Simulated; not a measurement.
**How much do the gradients of CaP2H2O7 depend on the method?**

Cell: a COD entry, ions relaxed with PBE at fixed cell.

```cif
data_CaP2H2O7
_symmetry_space_group_name_H-M 'C2/c'
_symmetry_Int_Tables_number 15
_cell_length_a 7.3276
_cell_length_b 8.1282
_cell_length_c 9.7632
_cell_angle_alpha 90.000
_cell_angle_beta 101.239
_cell_angle_gamma 90.000
loop_
_atom_site_label
_atom_site_type_symbol
_atom_site_symmetry_multiplicity
_atom_site_Wyckoff_symbol
_atom_site_fract_x
_atom_site_fract_y
_atom_site_fract_z
Ca Ca 4 a 0.0000 0.0000 0.0000
H H 8 f 0.2879 0.2054 0.3484
P P 8 f 0.6647 0.8862 0.1889
O11 O 8 f 0.7570 0.0247 0.1236
O15 O 8 f 0.8087 0.8267 0.3249
O19 O 8 f 0.5909 0.7425 0.0999
O23 O 4 e 0.5000 0.9771 0.2500
```

One atom of each set is listed; the run and its k-mesh use a cell of 24 atoms with edges of 5.47, 5.47, 9.76 Å.

First run. The numbers come from a DFT calculation (PBE, plane waves and PAW, scalar-relativistic, 420 eV cutoff, Γ-centred 5×5×3 k-points, Fermi–Dirac smearing 0.02 eV).

```
site  V_zz (10²¹ V/m²)     η
  Ca             -3.31  0.96
   H              2.09  0.13
   P             -5.44  0.80
 O11              8.68  0.39
 O15             10.75  0.98
 O19              8.46  0.04
 O23             12.69  0.54
```

Second run. The same atoms and settings, except that the functional is r2SCAN and the cutoff is 500 eV.

**Question.** What does the second run give?

**Answer.** 

```tsv
site	V_zz	η	change of V_zz
Ca	-3.41	0.97	-0.10
H	1.98	0.14	-0.11
P	-5.75	0.79	-0.31
O11	8.82	0.36	+0.14
O15	10.96	0.97	+0.21
O19	8.49	0.04	+0.03
O23	12.85	0.55	+0.16
```

The largest change of V_zz is on P, from -5.44 to -5.75. In per cent, |V_zz| changes by +3 on Ca, -5 on H, +6 on P, 0 to +2 on O (all sites that start above 0.5).

The entry's hydrogen positions were far off; the other atoms hardly move on relaxation.
For the second run: The largest force is 0.7 eV/Å, so the atoms aren't at the calculated equilibrium and relaxing them would move these values.

Timing: of two timed runs behind this (inputs of 24 atoms), the shorter took 63 s of wall time and the longer 2.9 min, on one thread of Intel Xeon 6975P-C (Granite Rapids). Launch command: `dft run input.yaml --threads 1 --pin off --max-ram 3072MiB --backend cpu --events-out ev --progress --plain --runs-dir out`. The hosts were shared, so the times are rough. The program was a development build.
